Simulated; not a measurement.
All numbers below come from DFT PBE, scalar-relativistic, plane waves, PAW. All cells share a 420 eV cutoff and Γ-centred k meshes spaced at most about 0.3 Å⁻¹ (2π included). No spin polarisation.

All energies are static (0 K, no zero-point motion).

Two relaxed structures of CsGeBr3:

A.

```cif
data_structure
_symmetry_space_group_name_H-M 'R3m:H'
_symmetry_Int_Tables_number 160
_cell_length_a 8.0326
_cell_length_b 8.0326
_cell_length_c 10.2863
_cell_angle_alpha 90.000
_cell_angle_beta 90.000
_cell_angle_gamma 120.000
_cell_volume 574.78
loop_
_atom_site_label
_atom_site_type_symbol
_atom_site_symmetry_multiplicity
_atom_site_Wyckoff_symbol
_atom_site_fract_x
_atom_site_fract_y
_atom_site_fract_z
_atom_site_occupancy
Cs1 Cs 3 a 0.33333 0.66667 0.66458 1
Ge1 Ge 3 a 0.33333 0.66667 0.14240 1
Br1 Br 9 b 0.01573 0.50786 0.01479 1
```

B.

```cif
data_structure
_symmetry_space_group_name_H-M 'Pm-3m'
_symmetry_Int_Tables_number 221
_cell_length_a 5.6076
_cell_length_b 5.6076
_cell_length_c 5.6076
_cell_angle_alpha 90.000
_cell_angle_beta 90.000
_cell_angle_gamma 90.000
_cell_volume 176.33
loop_
_atom_site_label
_atom_site_type_symbol
_atom_site_symmetry_multiplicity
_atom_site_Wyckoff_symbol
_atom_site_fract_x
_atom_site_fract_y
_atom_site_fract_z
_atom_site_occupancy
Cs1 Cs 1 a 0.00000 0.00000 0.00000 1
Ge1 Ge 1 b 0.50000 0.50000 0.50000 1
Br1 Br 3 c 0.50000 0.50000 0.00000 1
```

Question: Which is lower in energy, and by how much?

Answer: A is lower, by 18 meV/atom. A has space group R3m (No. 160), 38.3 Å³/atom and a gap of 1.43 eV on its mesh; B has the cubic perovskite type, space group Pm-3m (No. 221), 35.3 Å³/atom and a gap of 0.75 eV. Counting Br atoms around Cs and Ge (those within 1.25 times the shortest such distance or 1.15 times the sum of covalent radii), A has Cs 12, Ge 3 and B has Cs 12, Ge 6. The lower one is the more open, so pressure narrows the difference. Origin: A and B, each reached from a Materials Project cell.

Kohn–Sham gaps at this level usually fall short of measured ones.
